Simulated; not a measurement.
Input deck for the program, then the block of the output on the nuclei.

The cell is a Materials Project structure (computed, not necessarily an observed phase), atoms as given.

```yaml
crystal:
  lattice:
    - [8.67184, 0.0, 0.0]
    - [0.0, 5.106727, 0.0]
    - [0.0, 0.0, 6.163337]
  atoms:
    - { symbol: Na, position: [0.65143, 0.25, 0.243396] }
    - { symbol: Na, position: [0.15143, 0.25, 0.256604] }
    - { symbol: Na, position: [0.34857, 0.75, 0.756604] }
    - { symbol: Na, position: [0.84857, 0.75, 0.743396] }
    - { symbol: B, position: [0.797803, 0.25, 0.881301] }
    - { symbol: B, position: [0.297803, 0.25, 0.618699] }
    - { symbol: B, position: [0.202197, 0.75, 0.118699] }
    - { symbol: B, position: [0.702197, 0.75, 0.381301] }
    - { symbol: H, position: [0.860374, 0.25, 0.703334] }
    - { symbol: H, position: [0.360374, 0.25, 0.796666] }
    - { symbol: H, position: [0.139626, 0.75, 0.296666] }
    - { symbol: H, position: [0.639626, 0.75, 0.203334] }
    - { symbol: H, position: [0.843593, 0.75, 0.356418] }
    - { symbol: H, position: [0.343593, 0.75, 0.143582] }
    - { symbol: H, position: [0.156407, 0.25, 0.643582] }
    - { symbol: H, position: [0.656407, 0.25, 0.856418] }
    - { symbol: H, position: [0.337609, 0.059526, 0.51046] }
    - { symbol: H, position: [0.837609, 0.440474, 0.98954] }
    - { symbol: H, position: [0.662391, 0.559526, 0.48954] }
    - { symbol: H, position: [0.162391, 0.940474, 0.01046] }
    - { symbol: H, position: [0.662391, 0.940474, 0.48954] }
    - { symbol: H, position: [0.162391, 0.559526, 0.01046] }
    - { symbol: H, position: [0.337609, 0.440474, 0.51046] }
    - { symbol: H, position: [0.837609, 0.059526, 0.98954] }
kpoints:
  mp_grid: { grid: [4, 6, 5] }
scf:
  occupations: { method: fermi_dirac, width: 0.02 }
hamiltonian:
  xc: pbe
  pseudopotentials: { kind: paw }
output:
  forces: true
  stress: true
  populations: true
  efg:
    quadrupole_moments_barn: { Na: 0.104, B: 0.04059, H: 0.00285783 }
    contact_densities: true
  write_density: true
  write_potential: true
  elf: true
  volumetric_format: npy
```

```sh
dft run input.yaml --threads 1 --pin off --max-ram 2560MiB --backend cpu --events-out ev --progress --plain --runs-dir out
```

Of the output, the block on the nuclei alone is shown; the set-up, the SCF iterations, energies, forces and stress are cut. One atom of each set with nearly equal values is shown.

```
--- PAW observables at the nuclei: V_zz in 10²¹ V/m², potentials from the cell's mean, atoms counted from 1 ---
  atom   1  Na V_zz =    +1.501601   η = 0.1762   by run symmetry: allowed   C_q = +3.7761 MHz
            electrostatic potential = -971.338071 V   contact ρ = 5904.224258 e/Å³
  atom   5  B  V_zz =    +0.149008   η = 0.5002   by run symmetry: allowed   C_q = +0.1462 MHz
            electrostatic potential = -318.312601 V   contact ρ = 486.007005 e/Å³
  atom   9  H  V_zz =    +1.790503   η = 0.0830   by run symmetry: allowed   C_q = +0.1237 MHz
            electrostatic potential = -36.261512 V   contact ρ = 3.126842 e/Å³
  atom  13  H  V_zz =    +1.664472   η = 0.0558   by run symmetry: allowed   C_q = +0.1150 MHz
            electrostatic potential = -36.355747 V   contact ρ = 3.102430 e/Å³
  atom  17  H  V_zz =    +1.697264   η = 0.1331   by run symmetry: allowed   C_q = +0.1173 MHz
            electrostatic potential = -36.146492 V   contact ρ = 3.157579 e/Å³
```

The run took 40 s of wall time (40 s of CPU time) and 0.69 GiB at its peak, on 1 thread of Arm Neoverse V2 (aarch64; 8 cores open to the job, memory cap 2.5 GiB, no GPU), a shared host with a load of 0.8 a core.

The lattice is static: at room temperature BH₄ may turn and average the couplings of its hydrogen.
